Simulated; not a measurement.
The system is SnS.

```xyz
4
Lattice="2.0740 -5.7400 0.0000 2.0740 5.7400 0.0000 0.0000 0.0000 4.1770" Properties=species:S:1:pos:R:3 pbc="T T T"
Sn    2.0740    4.3624    3.1327
Sn    2.0740   -4.3624    1.0442
S     2.0740    1.7335    3.1327
S     2.0740   -1.7335    1.0442
```

Measurements of this composition are mostly on another form, of space group No. 62.

Base run:

* Program: an electronic-structure code
* Functional: PBE
* Potentials or basis: built-in PAW
* Cutoff: 420 eV (not typed: the program's choice for these potentials)
* k mesh: 7 × 7 × 7
* Occupations: gaussian, width 0.014 eV
* Spin: no spin polarisation

Its results: band gap on the k mesh 0.85 eV, indirect (least direct gap 0.98 eV); pressure -1.4 GPa; largest force 0.427 eV/Å.

Problem. The run is repeated on the same cell with these changes: functional from PBE to PBEsol; occupations from gaussian, width 0.014 eV to fermi-dirac, width 0.05 eV. What comes out?

Solution. Band gap on the k mesh 0.79 eV, indirect (least direct gap 0.91 eV); pressure -4.3 GPa; largest force 0.491 eV/Å.

Caveats: spin-orbit coupling is left out, which moves the levels of the heavy elements; the cell was measured hot, at 905 K; odd divisions of the mesh miss points on the zone boundary, where band edges often lie, so the gap on the mesh can be too wide (some runs); the k mesh misses the band edges, so the gap on the mesh is wider than the one along the path (some runs); the PAW data sets come from PBE, with cores solved anew for the run's functional, which leaves a small shift of forces and pressure (some runs).

Wall times with 4 atoms in the input: PBE single point, 5.6 s; PBEsol band structure, 29 s. They ran on 2 threads of AMD EPYC (Zen 3). Launch command: `dft run input.yaml --threads 2 --pin off --max-ram 5632MiB --backend cpu --events-out ev --progress --plain --runs-dir out`. Each time covers all that its run computed. The hosts were shared, so the times are rough. The program was a development build.
